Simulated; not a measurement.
LaCoSi: N interstitial

All numbers are calculated (r2SCAN, collinear spin, no spin-orbit coupling; PAW set soft_2, 500 eV, k-mesh 3×3×3), not measured.

The relaxed host crystal (no gap at this level of theory):

```
CELL_PARAMETERS angstrom
4.05672 0.00000 0.00000
0.00000 4.05672 0.00000
0.00000 0.00000 7.34057
ATOMIC_POSITIONS crystal
Co 0.00000 0.00000 0.00000
Co 0.50000 0.50000 0.00000
La 0.00000 0.50000 0.30447
La 0.50000 0.00000 0.69553
Si 0.00000 0.50000 0.84665
Si 0.50000 0.00000 0.15335
```

Supercell of 24 atoms, rows of the matrix [[0,2,0],[-2,0,0],[1,-1,1]] times the cell vectors; N interstitial at (0.000, 0.000, 0.500) in fractions of the cell above. Atoms are relaxed at the host's cell, from a start shaken by 0.05 Å near the defect.

Distances from the added N (Å), by shell of the perfect crystal:

```
shell  perfect crystal  relaxed, charge 0
 4 La             2.48               2.32
 4 Si             3.25               3.32
```

```json
{"charge": "0", "moment of the cell (μB)": "3.40", "moment on N (μB)": "0.01", "gap of the cell on the mesh (eV)": "0.00"}
```

Formation energy of the neutral defect: -0.92 eV, taking atoms from and to the elements' standard states (no corrections for gases), so it belongs to those chemical potentials alone.

A negative value doesn't mean that the atoms enter by themselves: with the elements as reservoirs, compounds of them would form first.

Relaxed cell at charge 0:

```
LaCoSi N_i charge 0
1.0
     0.0000    8.1134    0.0000
    -8.1134    0.0000    0.0000
     4.0567   -4.0567    7.3406
Co La Si N
8 8 8 1
Direct
  0.9971 0.9974 0.9939
  0.4999 0.0001 0.9998
  0.0002 0.5004 0.9998
  0.5029 0.5033 0.0054
  0.7476 0.7527 0.9997
  0.2524 0.7526 0.9998
  0.7478 0.2479 0.9997
  0.2523 0.2479 0.9998
  0.3970 0.1615 0.3220
  0.9254 0.1613 0.3221
  0.4015 0.6529 0.3051
  0.9038 0.6530 0.3053
  0.8474 0.5967 0.6944
  0.3388 0.5749 0.6773
  0.8474 0.0987 0.6943
  0.3389 0.1035 0.6777
  0.6742 0.9246 0.8483
  0.1743 0.9246 0.8483
  0.6807 0.4283 0.8556
  0.1752 0.4282 0.8555
  0.0722 0.3252 0.1441
  0.5756 0.3260 0.1508
  0.0720 0.8197 0.1439
  0.5758 0.8260 0.1513
  0.2501 0.2503 0.4997
```

Caveats: small supercell, so energies and levels can be off by tenths of an eV; one random start near the defect, so other minima are possible.

Wall times, where recorded: r2SCAN single point (24 atoms), 39 s; r2SCAN cell relaxation (6 atoms), 72 s; r2SCAN relaxation (25 atoms), 16 min. They ran on 8 threads of Arm Neoverse V2. Launch command: `dft run input.yaml --threads 8 --pin off --max-ram 14336MiB --backend cpu --events-out ev --progress --plain --runs-dir out`. This isn't a like-for-like benchmark. The machines were shared, and the program was a development build.
